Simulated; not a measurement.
# TaCo3 under changes of volume

One of the cells (12.358 Å³/atom); the others are scaled copies at fixed shape and fractional positions:

```
Ta Co
1.0
     3.67000    0.00000    0.00000
     0.00000    3.67000    0.00000
     0.00000    0.00000    3.67000
Ta Co
1 3
Direct
  0.00000 0.00000 0.00000
  0.50000 0.50000 0.00000
  0.50000 0.00000 0.50000
  0.00000 0.50000 0.50000
```

```yaml
Program: an electronic-structure code
Functional: r2SCAN
Potentials_or_basis: built-in PAW
Cutoff: "500 eV (not typed: the program's choice for these potentials)"
k_mesh: 7 × 7 × 7
Occupations: fermi-dirac, width 0.05 eV
Spin: collinear spin, ferromagnetic start
Starting_moments: "[0.0, 2.0, 2.0, 2.0] μB"
```

```tsv
volume (Å³/atom)	energy over the lowest point (meV/atom)	pressure (GPa)	moment (μB per cell)
11.616	?	?	?
11.863	0.00	-0.4	1.80
12.111	4.54	-5.3	1.81
12.358	16.17	-9.7	1.82
12.605	34.10	-13.6	1.83
12.852	57.67	-17.0	1.83
13.099	86.30	-20.1	1.84
```

Task: What does the run at 11.616 Å³/atom give?

Result: Energy over the lowest point 3.50 meV/atom; pressure 5.1 GPa; moment 1.79 μB per cell.

Worked out: A Birch-Murnaghan fit of order 3 (a polynomial in V^(-2/3)) to the other rows has its minimum at 11.84 Å³/atom, just outside them, with B0 = V·E''(V) = 248 GPa and B' = 4.4. It gives 3.40 meV/atom at 11.616 Å³/atom, against the run's 3.50, and -dE/dV = 5.0 GPa, against 5.1. A straight line through the other rows of the moment, of slope 0.0312 μB per Å³/atom, extrapolates to 1.79 μB, against the run's 1.79.

Energies are extrapolated to zero smearing.

Caveats: the magnetic or orbital state may not be the lowest; the PAW data sets come from PBE, with cores solved anew for the run's functional, which leaves a small shift of forces and pressure.

Time and hardware: 7 timed runs behind this (r2SCAN single point; inputs of 4 atoms) took 11 to 14 s of wall time each (median 13 s), on 2 threads of AMD EPYC 7R13 (Zen 3). Launch command: `dft run input.yaml --threads 2 --pin off --max-ram 5632MiB --backend cpu --events-out ev --progress --plain --runs-dir out`. The hosts were shared with other jobs. The program was a development build.
